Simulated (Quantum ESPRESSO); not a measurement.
# V (Im-3m) in Quantum ESPRESSO: a series of runs

The runs below take V through single point, equation of state, with LDA.

All numbers are computed with Quantum ESPRESSO 7.5; they aren't measurements. Logs are shortened: lines on timing, memory, paths and dates and some standing lists are left out, and cuts for length are marked.

### 1 The structure

The structure is cubic, space group Im-3m (No. 229). Conventional cell: a = 3.029 Å, b = 3.029 Å, c = 3.029 Å, α = 90.00°, β = 90.00°, γ = 90.00°. V (site symmetry m-3m) is surrounded by 8 V at 2.62 Å.

### 2 Single point, LDA, collinear spin, ferromagnetic start, 13.06 Å³/atom

Contents of pw.in:

```
&CONTROL
  calculation = 'scf'
  prefix = 'pwscf'
  outdir = './tmp'
  pseudo_dir = './pseudo'
  tstress = .true.
  disk_io = 'nowf'
/
&SYSTEM
  ibrav = 0
  nat = 1
  ntyp = 1
  ecutwfc = 45
  ecutrho = 360
  nbnd = 15
  occupations = 'smearing'
  smearing = 'fd'
  degauss = 0.00367493
  nspin = 2
  starting_magnetization(1) = 0.1538
/
&ELECTRONS
  conv_thr = 2d-10
  electron_maxstep = 120
  mixing_beta = 0.3
/
ATOMIC_SPECIES
V     50.9415 v_lda_v1.4.uspp.F.UPF
CELL_PARAMETERS angstrom
  -1.4834362237    1.4834362237    1.4834362237
   1.4834362237   -1.4834362237    1.4834362237
   1.4834362237    1.4834362237   -1.4834362237
ATOMIC_POSITIONS crystal
V      0.0000000000    0.0000000000    0.0000000000
K_POINTS automatic
12 12 12 0 0 0
```

Potentials or basis: GBRV 1.5 LDA.

On the command line:

```
OMP_NUM_THREADS=1 mpirun -n 2 pw.x -nk 2 -in pw.in > pw.out
```

pw.out:

```text
This program is part of the open-source Quantum ESPRESSO suite
     for quantum simulation of materials; please cite
[... 13 lines left out ...]
     --------------------
     sticks:   dense  smooth     PW     G-vecs:    dense   smooth      PW
     Sum         631     315    129                10149     3559     959

     Using Slab Decomposition

     bravais-lattice index     =            0
     lattice parameter (alat)  =       4.8554  a.u.
     unit-cell volume          =      88.1177 (a.u.)^3
     number of atoms/cell      =            1
     number of atomic types    =            1
     number of electrons       =        13.00
     number of Kohn-Sham states=           15
     kinetic-energy cutoff     =      45.0000  Ry
     charge density cutoff     =     360.0000  Ry
     scf convergence threshold =      2.0E-10
     mixing beta               =       0.3000
     number of iterations used =            8  plain     mixing
     Exchange-correlation=  SLA  PZ   NOGX NOGC
                           (   1   1   0   0   0   0   0)

     celldm(1)=   4.855438  celldm(2)=   0.000000  celldm(3)=   0.000000
     celldm(4)=   0.000000  celldm(5)=   0.000000  celldm(6)=   0.000000

     crystal axes: (cart. coord. in units of alat)
               a(1) = (  -0.577350   0.577350   0.577350 )
               a(2) = (   0.577350  -0.577350   0.577350 )
               a(3) = (   0.577350   0.577350  -0.577350 )

     reciprocal axes: (cart. coord. in units 2 pi/alat)
               b(1) = ( -0.000000  0.866025  0.866025 )
               b(2) = (  0.866025 -0.000000  0.866025 )
               b(3) = (  0.866025  0.866025  0.000000 )

     PseudoPot. # 1 for V  read from file:
     v_lda_v1.4.uspp.F.UPF
     Pseudo is Ultrasoft + core correction, Zval = 13.0
     Generated by new atomic code, or converted to UPF format
     Using radial grid of  853 points,  6 beta functions with:
                l(1) =   0
                l(2) =   0
                l(3) =   1
                l(4) =   1
                l(5) =   2
                l(6) =   2
     Q(r) pseudized with  8 coefficients,  rinner =    1.100   1.100   1.100
                                                       1.100   1.100

     atomic species   valence    mass     pseudopotential
     V                13.00    50.94150     V ( 1.00)

     Starting magnetic structure
     atomic species   magnetization
     V               0.154

     48 Sym. Ops., with inversion, found

   Cartesian axes

     site n.     atom                  positions (alat units)
         1        V      tau(   1) = (   0.0000000   0.0000000   0.0000000  )

     number of k points=    72  Fermi-Dirac smearing, width (Ry)=  0.0037
                       cart. coord. in units 2pi/alat
        k(    1) = (   0.0000000   0.0000000   0.0000000), wk =   0.0005787
        k(    2) = (   0.0721688   0.0721688   0.0000000), wk =   0.0069444
        k(    3) = (   0.1443376   0.1443376   0.0000000), wk =   0.0069444
        k(    4) = (   0.2165064   0.2165064   0.0000000), wk =   0.0069444
        k(    5) = (   0.2886751   0.2886751   0.0000000), wk =   0.0069444
        k(    6) = (   0.3608439   0.3608439   0.0000000), wk =   0.0069444
[... 64 lines left out ...]
        k(   71) = (  -0.8660254  -0.0721688  -0.0721688), wk =   0.0069444
        k(   72) = (  -0.8660254  -0.8660254  -0.8660254), wk =   0.0005787

     Dense  grid:    10149 G-vectors     FFT dimensions: (  30,  30,  30)

     Smooth grid:     3559 G-vectors     FFT dimensions: (  24,  24,  24)

     Check: negative core charge=   -0.000004
     Generating pointlists ...
     new r_m :   0.4125 (alat units)  2.0029 (a.u.) for type    1

     Initial potential from superposition of free atoms

     starting charge      12.9990, renormalised to      13.0000

     negative rho (up, down):  2.781E-04 2.040E-04
     Starting wfcs are   10 randomized atomic wfcs +    5 random wfcs

     Self-consistent Calculation

     iteration #  1     ecut=    45.00 Ry     beta= 0.30
     Davidson diagonalization with overlap
     ethr =  1.00E-02,  avg # of iterations =  3.9

     Threshold (ethr) on eigenvalues was too large:
     Diagonalizing with lowered threshold

     Davidson diagonalization with overlap
     ethr =  7.37E-04,  avg # of iterations =  1.0

     negative rho (up, down):  2.782E-04 2.898E-04

     total energy              =    -145.05157972 Ry
     estimated scf accuracy    <       0.09613010 Ry

     total magnetization       =     0.77 Bohr mag/cell
     absolute magnetization    =     0.77 Bohr mag/cell

     iteration #  2     ecut=    45.00 Ry     beta= 0.30
     Davidson diagonalization with overlap
     ethr =  7.39E-04,  avg # of iterations =  1.0

     negative rho (up, down):  2.572E-04 3.507E-04

     total energy              =    -145.06904088 Ry
     estimated scf accuracy    <       0.02214456 Ry

     total magnetization       =     0.69 Bohr mag/cell
     absolute magnetization    =     0.69 Bohr mag/cell

     iteration #  3     ecut=    45.00 Ry     beta= 0.30
     Davidson diagonalization with overlap
     ethr =  1.70E-04,  avg # of iterations =  1.2

     negative rho (up, down):  2.206E-04 4.285E-04

     total energy              =    -145.07627640 Ry
     estimated scf accuracy    <       0.00840379 Ry

     total magnetization       =     0.63 Bohr mag/cell
     absolute magnetization    =     0.63 Bohr mag/cell

     iteration #  4     ecut=    45.00 Ry     beta= 0.30
     Davidson diagonalization with overlap
     ethr =  6.46E-05,  avg # of iterations =  1.1

     negative rho (up, down):  2.148E-04 4.329E-04

     total energy              =    -145.07841929 Ry
     estimated scf accuracy    <       0.00054928 Ry

     total magnetization       =     0.34 Bohr mag/cell
     absolute magnetization    =     0.34 Bohr mag/cell
[... 109 lines left out ...]
     iteration # 14     ecut=    45.00 Ry     beta= 0.30
     Davidson diagonalization with overlap
     ethr =  3.05E-10,  avg # of iterations =  1.0

     negative rho (up, down):  3.223E-04 3.218E-04

     total energy              =    -145.08015427 Ry
     estimated scf accuracy    <       0.00000001 Ry

     total magnetization       =     0.00 Bohr mag/cell
     absolute magnetization    =     0.00 Bohr mag/cell

     iteration # 15     ecut=    45.00 Ry     beta= 0.30
     Davidson diagonalization with overlap
     ethr =  1.03E-10,  avg # of iterations =  1.5

     negative rho (up, down):  3.220E-04 3.220E-04

     total energy              =    -145.08015478 Ry
     estimated scf accuracy    <          1.8E-09 Ry

     total magnetization       =    -0.00 Bohr mag/cell
     absolute magnetization    =     0.00 Bohr mag/cell

     iteration # 16     ecut=    45.00 Ry     beta= 0.30
     Davidson diagonalization with overlap
     ethr =  1.40E-11,  avg # of iterations =  1.0

     negative rho (up, down):  3.221E-04 3.220E-04

     Magnetic moment per site  (integrated on atomic sphere of radius R)
     atom   1 (R=0.413)  charge= 11.2932  magn= -0.0001

     End of self-consistent calculation

     Number of k-points >= 100: set verbosity='high' to print the bands.

     the Fermi energy is    16.8648 ev

!    total energy              =    -145.08015482 Ry
     estimated scf accuracy    <          1.4E-11 Ry
     smearing contrib. (-TS)   =      -0.00131158 Ry
     internal energy E=F+TS    =    -145.07884324 Ry

     The total energy is F=E-TS. E is the sum of the following terms:
     one-electron contribution =     -44.64677906 Ry
     hartree contribution      =      28.70236064 Ry
     xc contribution           =     -19.43638234 Ry
     ewald contribution        =    -109.69804246 Ry

     total magnetization       =    -0.00 Bohr mag/cell
     absolute magnetization    =     0.00 Bohr mag/cell

     convergence has been achieved in  16 iterations

     Computing stress (Cartesian axis) and pressure

     negative rho (up, down):  3.221E-04 3.220E-04
          total   stress  (Ry/bohr**3)                   (kbar)     P=      -82.99
  -0.00056415   0.00000000   0.00000000          -82.99        0.00        0.00
   0.00000000  -0.00056415   0.00000000            0.00      -82.99        0.00
   0.00000000   0.00000000  -0.00056415            0.00        0.00      -82.99

=------------------------------------------------------------------------------=
   JOB DONE.
=------------------------------------------------------------------------------=
```

Wall time 13 s (2 MPI ranks of Intel Xeon 6975P-C (Granite Rapids), shared host); peak memory 0.14 GiB.

What came out:

```
Free energy                                           : -1973.9161 eV
Pressure                                              : -8.3 GPa
Band gap on the k mesh                                : none (metal or under the smearing width)
Net moment                                            : 0.00 μB per cell
Absolute moment                                       : 0.00 μB per cell
Valence electrons inside the program's atomic spheres : V 11.29
```

### 3 Single point, LDA, collinear spin, ferromagnetic start, 13.34 Å³/atom

Changes to pw.in since step 2:

```diff
@@ -29,5 +29,5 @@
 CELL_PARAMETERS angstrom
-  -1.4834362237    1.4834362237    1.4834362237
-   1.4834362237   -1.4834362237    1.4834362237
-   1.4834362237    1.4834362237   -1.4834362237
+  -1.4938833019    1.4938833019    1.4938833019
+   1.4938833019   -1.4938833019    1.4938833019
+   1.4938833019    1.4938833019   -1.4938833019
 ATOMIC_POSITIONS crystal
```

Potentials or basis: GBRV 1.5 LDA.

On the command line:

```
OMP_NUM_THREADS=1 mpirun -n 2 pw.x -nk 2 -in pw.in > pw.out
```

It took 8.8 s on 2 MPI ranks of Intel Xeon 6975P-C (Granite Rapids), shared host; peak memory 0.14 GiB.

Results (log left out):

| Property | Result |
| --- | --- |
| Free energy | -1973.8988 eV |
| Pressure | -11.8 GPa |
| Band gap on the k mesh | none (metal or under the smearing width) |
| Net moment | 0.00 μB per cell |
| Absolute moment | 0.00 μB per cell |
| Valence electrons inside the program's atomic spheres | V 11.31 |

### 4 Single point, LDA, collinear spin, ferromagnetic start, 13.61 Å³/atom

Changes to pw.in since step 3:

```diff
@@ -29,5 +29,5 @@
 CELL_PARAMETERS angstrom
-  -1.4938833019    1.4938833019    1.4938833019
-   1.4938833019   -1.4938833019    1.4938833019
-   1.4938833019    1.4938833019   -1.4938833019
+  -1.5041862709    1.5041862709    1.5041862709
+   1.5041862709   -1.5041862709    1.5041862709
+   1.5041862709    1.5041862709   -1.5041862709
 ATOMIC_POSITIONS crystal
```

On the command line:

```
OMP_NUM_THREADS=1 mpirun -n 2 pw.x -nk 2 -in pw.in > pw.out
```

It took 8.3 s on 2 MPI ranks of Intel Xeon 6975P-C (Granite Rapids), shared host; peak memory 0.14 GiB.

It converged, with:

* Free energy: -1973.8757 eV
* Pressure: -14.9 GPa
* Band gap on the k mesh: none (metal or under the smearing width)
* Net moment: 0.00 μB per cell
* Absolute moment: 0.00 μB per cell
* Valence electrons inside the program's atomic spheres: V 11.32

### 5 Single point, LDA, collinear spin, ferromagnetic start, 13.89 Å³/atom

Changes to pw.in since step 4:

```diff
@@ -29,5 +29,5 @@
 CELL_PARAMETERS angstrom
-  -1.5041862709    1.5041862709    1.5041862709
-   1.5041862709   -1.5041862709    1.5041862709
-   1.5041862709    1.5041862709   -1.5041862709
+  -1.5143500000    1.5143500000    1.5143500000
+   1.5143500000   -1.5143500000    1.5143500000
+   1.5143500000    1.5143500000   -1.5143500000
 ATOMIC_POSITIONS crystal
```

On the command line:

```
OMP_NUM_THREADS=1 mpirun -n 2 pw.x -nk 2 -in pw.in > pw.out
```

It took 9.2 s on 2 MPI ranks of Intel Xeon 6975P-C (Granite Rapids), shared host; peak memory 0.14 GiB.

The run converged. Its results:

```
Free energy                                           : -1973.8474 eV
Pressure                                              : -17.8 GPa
Band gap on the k mesh                                : none (metal or under the smearing width)
Net moment                                            : 0.00 μB per cell
Absolute moment                                       : 0.00 μB per cell
Valence electrons inside the program's atomic spheres : V 11.33
```

### 6 Single point, LDA, collinear spin, ferromagnetic start, 14.17 Å³/atom

Changes to pw.in since step 5:

```diff
@@ -29,5 +29,5 @@
 CELL_PARAMETERS angstrom
-  -1.5143500000    1.5143500000    1.5143500000
-   1.5143500000   -1.5143500000    1.5143500000
-   1.5143500000    1.5143500000   -1.5143500000
+  -1.5243791002    1.5243791002    1.5243791002
+   1.5243791002   -1.5243791002    1.5243791002
+   1.5243791002    1.5243791002   -1.5243791002
 ATOMIC_POSITIONS crystal
```

Potentials or basis: GBRV 1.5 LDA.

On the command line:

```
OMP_NUM_THREADS=1 mpirun -n 2 pw.x -nk 2 -in pw.in > pw.out
```

Wall time 10 s (2 MPI ranks of Intel Xeon 6975P-C (Granite Rapids), shared host); peak memory 0.14 GiB.

The run converged. Its results:

* Free energy: -1973.8144 eV
* Pressure: -20.4 GPa
* Band gap on the k mesh: none (metal or under the smearing width)
* Net moment: 0.00 μB per cell
* Absolute moment: 0.00 μB per cell
* Valence electrons inside the program's atomic spheres: V 11.34

### 7 Single point, LDA, collinear spin, ferromagnetic start, 14.45 Å³/atom

Changes to pw.in since step 6:

```diff
@@ -29,5 +29,5 @@
 CELL_PARAMETERS angstrom
-  -1.5243791002    1.5243791002    1.5243791002
-   1.5243791002   -1.5243791002    1.5243791002
-   1.5243791002    1.5243791002   -1.5243791002
+  -1.5342779432    1.5342779432    1.5342779432
+   1.5342779432   -1.5342779432    1.5342779432
+   1.5342779432    1.5342779432   -1.5342779432
 ATOMIC_POSITIONS crystal
```

On the command line:

```
OMP_NUM_THREADS=1 mpirun -n 2 pw.x -nk 2 -in pw.in > pw.out
```

It took 8.1 s on 2 MPI ranks of Intel Xeon 6975P-C (Granite Rapids), shared host; peak memory 0.14 GiB.

It converged, with:

- Free energy: -1973.7772 eV
- Pressure: -22.7 GPa
- Band gap on the k mesh: none (metal or under the smearing width)
- Net moment: 0.00 μB per cell
- Absolute moment: 0.00 μB per cell
- Valence electrons inside the program's atomic spheres: V 11.35

### 8 Single point, LDA, collinear spin, ferromagnetic start, 14.72 Å³/atom

Changes to pw.in since step 7:

```diff
@@ -29,5 +29,5 @@
 CELL_PARAMETERS angstrom
-  -1.5342779432    1.5342779432    1.5342779432
-   1.5342779432   -1.5342779432    1.5342779432
-   1.5342779432    1.5342779432   -1.5342779432
+  -1.5440506776    1.5440506776    1.5440506776
+   1.5440506776   -1.5440506776    1.5440506776
+   1.5440506776    1.5440506776   -1.5440506776
 ATOMIC_POSITIONS crystal
```

On the command line:

```
OMP_NUM_THREADS=1 mpirun -n 2 pw.x -nk 2 -in pw.in > pw.out
```

It took 8.2 s on 2 MPI ranks of Intel Xeon 6975P-C (Granite Rapids), shared host; peak memory 0.14 GiB.

It converged, with:

```yaml
Free_energy: -1973.7361 eV
Pressure: -24.8 GPa
Band_gap_on_the_k_mesh: none (metal or under the smearing width)
Net_moment: 0.00 μB per cell
Absolute_moment: 0.00 μB per cell
Valence_electrons_inside_the_program's_atomic_spheres: V 11.36
```

### 9 Equation of state, LDA, collinear spin, ferromagnetic start

Potentials or basis: GBRV 1.5 LDA.

This step only gathers the single runs of the series.

Results:

```yaml
Equilibrium_volume: "12.50 Å³/atom (rough: see the caveat)"
Bulk_modulus: 204 GPa (rough)
```

Energy against volume, from the lowest point:
| volume (Å³/atom) | energy (meV/atom) |
| --- | --- |
| 13.058 | 0.00 |
| 13.336 | 17.29 |
| 13.613 | 40.34 |
| 13.891 | 68.63 |
| 14.169 | 101.63 |
| 14.447 | 138.89 |
| 14.725 | 179.98 |

Caveat: the minimum lies near or beyond the end of the volumes run.
